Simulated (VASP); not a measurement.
MgBr2 under changes of volume

One of the cells (26.757 Å³/atom); the others are scaled copies at fixed shape and fractional positions:

```
CELL_PARAMETERS angstrom
3.83523 0.00000 0.00000
-1.91762 3.32141 0.00000
0.00000 0.00000 6.30146
ATOMIC_POSITIONS crystal
Br 0.66667 0.33333 0.75000
Br 0.33333 0.66667 0.25000
Mg 0.00000 0.00000 0.00000
```

```yaml
Program: VASP 6.6.1
Functional: PBE
Potentials_or_basis: VASP PAW PBE potentials, release 64 (Br, Mg)
Cutoff: 520 eV
k_mesh: 8 × 8 × 5
Occupations: fermi-dirac, width 0.05 eV
Spin: no spin polarisation
```

| volume (Å³/atom) | energy over the lowest point (meV/atom) | pressure (GPa) | gap on the mesh (eV) | largest force (eV/Å) |
| --- | --- | --- | --- | --- |
| 24.658 | 21.04 | 3.6 | 4.54 | 0.051 |
| 25.183 | 11.15 | 2.5 | 4.44 | 0.162 |
| 25.707 | 4.56 | 1.5 | 4.35 | 0.265 |
| 26.757 | 0.00 | -0.1 | 4.17 | 0.449 |
| 27.281 | ? | ? | ? | ? |
| 27.806 | 5.09 | -1.4 | 4.01 | 0.607 |

Question: What does the run at 27.281 Å³/atom give?

Answer: Energy over the lowest point 1.46 meV/atom; pressure -0.8 GPa; gap on the mesh 4.09 eV; largest force 0.531 eV/Å.

Worked out: A Birch-Murnaghan fit of order 3 (a polynomial in V^(-2/3)) to the other rows has its minimum at 26.69 Å³/atom with B0 = V·E''(V) = 38 GPa and B' = 4.3 at fixed shape and positions, which overstates the stiffness. It gives 1.46 meV/atom at 27.281 Å³/atom, against the run's 1.46, and -dE/dV = -0.8 GPa, against -0.8. A straight line through the other rows of the gap, of slope -4.41 eV per unit of ln V (its deformation potential), gives 4.09 eV, against the run's 4.09.

Energies are extrapolated to zero smearing.

Caveats: an odd mesh through Γ misses points on the zone boundary, where band edges often lie; the cell's inner coordinates are idealised or old, which leaves forces on the atoms; this functional lacks dispersion, which binds the layers, so the pressure and a relaxed spacing across them are unreliable. Spin-orbit coupling on Br is left out.

Run times: 6 timed runs behind this (PBE equation of state; inputs of 3 atoms) needed 22 to 32 s of wall time each (median 26 s), on one MPI rank of Intel Xeon Platinum 8559C (Emerald Rapids). Launch command: `mpirun -np 1 vasp_std > vasp.out`. The hosts were shared with other jobs, which can slow a run.
